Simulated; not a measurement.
A crystal relaxed with r2SCAN in a PAW code has space group I4mm (No. 107) and a = 5.331 Å, c = 7.748 Å.

```tsv
atom	site	x	y	z
Xx	4b	0.0000	0.5000	0.2494
H	8c	0.7216	0.2784	0.4942
H	2a	0.0000	0.0000	0.2399
Rh	2a	0.0000	0.0000	0.0075
```

r2SCAN gives an indirect gap of 0.76 eV, from X to M; the least direct gap is 0.83 eV at X. With HSE06 the valence top lies at X and the conduction bottom at M, 1.12 eV higher; the smallest vertical gap, at X, is 1.29 eV. Meshes: r2SCAN 8×8×8, HSE06 4×4×4. r2SCAN's ε∞ is 5.9 along x and y, 7.7 along z.

Q: Which element is Xx?
A. Ca
B. Be
C. Sr
D. Ba

A: C. Xx is Sr: Sr2RhH5 (I4mm) from a database structure. Around Sr lie 10 H at 2.67–2.74 Å; around H lie 1 Rh at 1.67 Å and 4 Sr at 2.68–2.74 Å; around H lie 1 Rh at 1.80 Å and 4 Sr at 2.67 Å; around Rh lie 5 H at 1.67–1.80 Å.

The values are computed, spin-unpolarised, and not measurements.

Spin-orbit coupling is left out.

The meshes of the hybrids are coarse, so their gaps aren't converged to the digits shown.

Run times: 7 timed runs behind this (inputs of 8 atoms) took 2.7 to 50 s of wall time each (median 7.8 s), on 4 threads of AMD EPYC 9R45 (Zen 5). Among them: r2SCAN single point, 3.9 s; HSE06 single point, 27 s. The times give a sense of scale, and aren't a controlled comparison. The hosts were shared, and the program was a development build.
